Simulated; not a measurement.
**LiPb: a sweep of LAPW's basis error target**

Aim: hold LiPb and all else fixed and vary LAPW's basis error target, to see how far energy and properties move.

Method: DFT, PBE, all-electron LAPW, scalar-relativistic.

1 further run of the same task is left out (set aside as unsound or not needed). Runs told in other sessions of the task aren't counted.

### Step 1. The structure to begin with

Symmetry: Pm-3m, No. 221, cubic system. The conventional cell has a = 3.522 Å, b = 3.522 Å, c = 3.522 Å, α = 90.00°, β = 90.00°, γ = 90.00°. Li (site symmetry m-3m) has 8 Pb at 3.05 Å in its first shell of neighbours. Pb (site symmetry m-3m) is surrounded by 8 Li at 3.05 Å.

As a file:

```cif
data_structure
_symmetry_space_group_name_H-M 'Pm-3m'
_symmetry_Int_Tables_number 221
_cell_length_a 3.5220
_cell_length_b 3.5220
_cell_length_c 3.5220
_cell_angle_alpha 90.000
_cell_angle_beta 90.000
_cell_angle_gamma 90.000
_cell_volume 43.69
loop_
_atom_site_label
_atom_site_type_symbol
_atom_site_symmetry_multiplicity
_atom_site_Wyckoff_symbol
_atom_site_fract_x
_atom_site_fract_y
_atom_site_fract_z
_atom_site_occupancy
Li1 Li 1 b 0.50000 0.50000 0.50000 1
Pb1 Pb 1 a 0.00000 0.00000 0.00000 1
```

The file gives the conventional cell by its symmetry; the runs use the cell typed in the input.

The geometry is a database entry used as it stands. It may stem from high pressure or temperature, or be incomplete, so it serves as a test cell.

Atoms are numbered in the order of the input: Li1, Pb2.

### Step 2. With basis error target 0.03 eV/atom

input.yaml

```yaml
crystal:
  lattice:
    - [3.522, 0.0, 0.0]
    - [0.0, 3.522, 0.0]
    - [0.0, 0.0, 3.522]
  atoms:
    - { symbol: Li, position: [0.5, 0.5, 0.5] }
    - { symbol: Pb, position: [0.0, 0.0, 0.0] }
kpoints:
  mp_grid: { grid: [10, 10, 10] }
scf:
  occupations: { method: fermi_dirac, width: 0.03 }
hamiltonian:
  xc: pbe
  pseudopotentials: { kind: all_electron, lapw: { basis_error: 0.03 } }
output:
  forces: true
  stress: true
  eigenvalues: true
```

The run is started by

```console
> dft run input.yaml --threads 1 --pin off --max-ram 2048MiB --backend cpu --events-out ev --progress --plain --runs-dir out
```

### Step 3. With basis error target 0.01 eV/atom

input.yaml: that of step 2 with these lines changed.

```diff
@@ -14,3 +14,3 @@
   xc: pbe
-  pseudopotentials: { kind: all_electron, lapw: { basis_error: 0.03 } }
+  pseudopotentials: { kind: all_electron, lapw: { basis_error: 0.01 } }
 output:
```

### Step 4. With basis error target 0.003 eV/atom

input.yaml: that of step 3 with these lines changed.

```diff
@@ -14,3 +14,3 @@
   xc: pbe
-  pseudopotentials: { kind: all_electron, lapw: { basis_error: 0.01 } }
+  pseudopotentials: { kind: all_electron, lapw: { basis_error: 0.003 } }
 output:
```

### Step 5. With basis error target 0.0001 eV/atom

input.yaml: that of step 4 with these lines changed.

```diff
@@ -14,3 +14,3 @@
   xc: pbe
-  pseudopotentials: { kind: all_electron, lapw: { basis_error: 0.003 } }
+  pseudopotentials: { kind: all_electron, lapw: { basis_error: 0.0001 } }
 output:
```

(Steps that only read results are left out.)

What does the calculation give? Wanted: energy error of the loosest run; pressure, lowest to highest.

The runs gave:

```
                              quantity                    value
energy error of the loosest run (LAPW)             2.5 meV/atom
                within 1 meV/atom from  basis error target 0.01
    pressure, lowest to highest (LAPW)         1.36 to 1.40 GPa
```

In words: The loosest usable run is off by 2.5 meV/atom from the tightest; from basis error target 0.01 on, all lie within 1 meV/atom of it. The energy falls at every step, as a growing basis should make it. The pressure spans 0.03 GPa (LAPW). The tightest run took 12 s against 3.3 s for the loosest. Spin-orbit coupling is left out, though the cell holds Pb; in elements this heavy it can shift bands and gaps by tenths of an eV.

Hardware used for the timed runs behind this: one thread of Arm Neoverse V2. The hosts were shared with other jobs. The program was a development build.
